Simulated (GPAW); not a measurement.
Runs of GPAW 26.7.0 on GaP. The structure is cubic, space group F-43m (No. 216). Conventional cell: a = 5.451 Å, b = 5.451 Å, c = 5.451 Å, α = 90.00°, β = 90.00°, γ = 90.00°. Ga (site symmetry -43m) is surrounded by 4 P at 2.36 Å. Around P (site symmetry -43m) lie 4 Ga at 2.36 Å. 

```csv
task,level,potentials or basis,spin,cell,k mesh,optimizer,fmax,max steps,convergence,band path,gap on the mesh (eV),pressure (GPa)
relaxation of cell and atoms,PBEsol,"PAW data sets generated in the run's folder for this functional, pw",off,relaxed,6 × 6 × 6,BFGS,0.02 eV/Å,60,density=1e-05 forces=0.0001,-,(a),0.0
band structure,AM05,"PAW data sets generated in the run's folder for this functional, pw","SOC, no magnetisation",as given,8 × 8 × 8,-,-,-,-,"GXWKGLUWLK,UX",1.59,(b)
band structure,BEEF-vdW,"GPAW PAW data sets (gpaw-data 1.2.1), pw","SOC, no magnetisation",as given,8 × 8 × 8,-,-,-,-,"GXWKGLUWLK,UX",1.80,-
band structure,GLLB-SC,"the program's PAW data sets (release 1.2.1) made for this functional, pw",off,as given,8 × 8 × 8,-,-,-,-,"GXWKGLUWLK,UX",2.53,-
```

Alike in all rows: cutoff (eV) 600; smearing fermi-dirac 0.05 eV.

**Question.** Estimate the missing entries.

**Answer.** (a) 1.56; (b) 1.8.

Caveats: spin-orbit coupling was added after a scalar SCF, so levels and gaps hold it while energy, forces, pressure and moments don't (some runs); this program's spin-orbit splittings come out too wide for heavy elements (some runs); the real-space grid changes only in steps as the cell moves (some runs); the PAW data sets were made with another functional, which shifts forces and pressure a little (some runs); the GLLB-SC gap is the Kohn-Sham gap of the path plus the derivative discontinuity (some runs); a model potential gives levels but no total energy (some runs).

A k mesh can miss the band edges, and rows without SOC leave out spin-orbit coupling on Ga.

Runs at the PBE level aren't shown here.

Wall times with 2 atoms in the input: PBEsol cell relaxation, 19 s; BEEF-vdW band structure, 20 s; AM05 band structure, 21 s; GLLB-SC band structure, 35 s. They ran on one thread of various AMD EPYC and Arm Neoverse processors. This isn't a like-for-like benchmark. The hosts were shared with other jobs.
